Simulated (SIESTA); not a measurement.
PdRh:

```xyz
2
Lattice="1.3792 0.7963 4.4952 -1.3792 0.7963 4.4952 0.0000 -1.5926 4.4952" Properties=species:S:1:pos:R:3 pbc="T T T"
Pd    0.0000    0.0000    0.0000
Rh    0.0000    0.0000    6.7429
```

The cell comes from a database or a generator and needn't be the stable form of this composition.

Base run:

```yaml
Program: SIESTA 5.4.2
Functional: PBE
Potentials_or_basis: PseudoDojo 0.4 standard (PBE files)
Basis: DZP (energy shift 0.003 Ry; two zetas on semicore shells)
Grid_cutoff: 800 Ry
Energy_shift: 0.003 Ry
k_mesh: 11 × 11 × 11
Occupations: fermi-dirac, width 0.05 eV
Spin: no spin polarisation
```

Its results: band gap on the k mesh none (metal or under the smearing width); pressure 0.0 GPa.

Q: The run is repeated on the same cell with these changes: functional from PBE to PBEsol; potentials or basis from PseudoDojo 0.4 standard (PBE files) to PseudoDojo 0.4 standard (PBEsol files). What comes out?

A: Band gap on the k mesh none (metal or under the smearing width); pressure -9.8 GPa.

Caveats: the basis of atomic orbitals isn't converged, which shifts pressures, moduli and gaps.

Wall time of the runs with 2 atoms in the input: PBEsol single point, 4.6 min on one thread of Intel Xeon Platinum 8488C (Sapphire Rapids); PBE single point, 6.3 min on one thread of AMD EPYC 7R43 (Zen 3). Launch command of the longer: `siesta < PdRh.fdf > PdRh.out 2>&1`. Each time covers all that its run computed. The hosts were shared with other jobs.
